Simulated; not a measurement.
A 3-atom cell of PdTe₂ started from a crystallographic database, relaxed with r2SCAN+rVV10 in a PAW code. Space group P-3m1 (No. 164), trigonal; a = 4.054 Å, c = 5.183 Å in the conventional setting, 24.59 Å³ an atom. Te has 3 Pd at 2.71 Å; Pd has 6 Te at 2.71 Å. No spin polarisation and no zero-point or thermal motion.

```cif
data_structure
_symmetry_space_group_name_H-M 'P-3m1'
_symmetry_Int_Tables_number 164
_cell_length_a 4.0536
_cell_length_b 4.0536
_cell_length_c 5.1831
_cell_angle_alpha 90.000
_cell_angle_beta 90.000
_cell_angle_gamma 120.000
_cell_volume 73.76
loop_
_atom_site_label
_atom_site_type_symbol
_atom_site_symmetry_multiplicity
_atom_site_Wyckoff_symbol
_atom_site_fract_x
_atom_site_fract_y
_atom_site_fract_z
_atom_site_occupancy
Te1 Te 2 d 0.33333 0.66667 0.26316 1
Pd1 Pd 1 a 0.00000 0.00000 0.00000 1
```

Calculated gaps on this cell:
```json
{"level": "PBE", "k mesh": "12×12×6", "gap (eV)": "none (overlap 1.55)", "edges": "–", "least direct gap (eV)": "0.00"}
{"level": "r2SCAN", "k mesh": "12×12×6", "gap (eV)": "none (overlap 1.54)", "edges": "–", "least direct gap (eV)": "0.00"}
```

Q: What do measurements give for lattice constant a, lattice constant c, and how far off are the calculations?

A:
Calculation and measurement side by side:
- Lattice constant a, measured 4.0365 Å: PBE-D3(BJ) 4.048 (+0.3 %), r2SCAN+rVV10 4.054 (+0.4 %). Source: 403.65 pm (hexagonal cell a; a printed reference work on crystal structures of NiAs and CdI2 type compounds).
- Lattice constant c, measured 5.1262 Å: PBE-D3(BJ) 5.061 (-1.3 %), r2SCAN+rVV10 5.183 (+1.1 %). Source: 512.62 pm (hexagonal cell c; a printed reference work on crystal structures of NiAs and CdI2 type compounds).
The calculated lattice is static; the measured one holds thermal expansion and zero-point motion. Reports marked as nanostructured, strained, doped, implanted or mixed samples, and transport gaps, were set aside.

Spin-orbit coupling is left out, which matters wherever the heavy atoms make up the band edges.

Overlapping bands make a metal at that level, for which these meshes are coarse; small forces, stresses and energy differences are uncertain.

Wall times with 3 atoms in the input: PBE band structure, 7.6 s; PBE-D3(BJ) relaxation, 8.3 s; r2SCAN single point, 19 s; r2SCAN+rVV10 relaxation, 42 s. They ran on 2 threads of Arm Neoverse V1. Launch command: `dft run input.yaml --threads 2 --pin off --max-ram 2211MiB --backend cpu --events-out ev --progress --plain --runs-dir out`. This isn't a like-for-like benchmark. The hosts were shared with other jobs. The program was a development build.
